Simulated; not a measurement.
Fe, DFT, PBE, all-electron LAPW, scalar-relativistic, run on 1 thread of Intel(R) Xeon(R) Platinum 8375C CPU @ 2.90GHz (Ice Lake) on a shared host.

Structure from Materials Project entry mp-136 (possibly hypothetical), not relaxed further. The listed cell was then made from it by scaling, straining or moving an atom.

Command: `dft run input.yaml --threads 1 --pin off --max-ram 3072MiB --backend cpu --events-out ev --progress --plain --runs-dir out`

```yaml
crystal:
  lattice:
    - [2.4341575853, 0.0243415759, 0.0243415759]
    - [-1.1959983696, 2.0958715178, 0.0089096351]
    - [0.0384193447, 0.0384193447, 3.84193447]
  atoms:
    - { symbol: Fe, position: [0.3333333333, 0.6666666667, 0.25] }
    - { symbol: Fe, position: [0.6666666667, 0.3333333333, 0.75] }
kpoints:
  mp_grid: { grid: [17, 17, 10] }
  band_path:
    path:
      - [0.0, 0.0, 0.0]
      - [0.0, -0.5, 0.0]
      - [0.0, 0.0, 0.5]
      - [0.0, 0.0, 0.0]
      - [-0.5, 0.0, 0.0]
      - [-0.5, 0.5, -0.5]
      - [0.0, 0.0, 0.0]
      - [-0.5, 0.0, -0.5]
      - [-0.5, 0.5, 0.0]
    npoints: 5
scf:
  occupations: { method: fermi_dirac, width: 0.08 }
hamiltonian:
  xc: pbe
  pseudopotentials: { kind: all_electron, lapw: { basis_error: 0.00025 } }
output:
  forces: true
  stress: true
  eigenvalues: true
```

Q: How large is the problem that the program sets up?

A: 1446 irreducible k-points, 349 plane waves at Γ, 20 bands.

Q: Estimate the wall time and the peak memory.

A: 4.9 min of wall time for 7 SCF iterations, with a peak of 3 GiB. Times on shared machines scatter by tens of per cent.
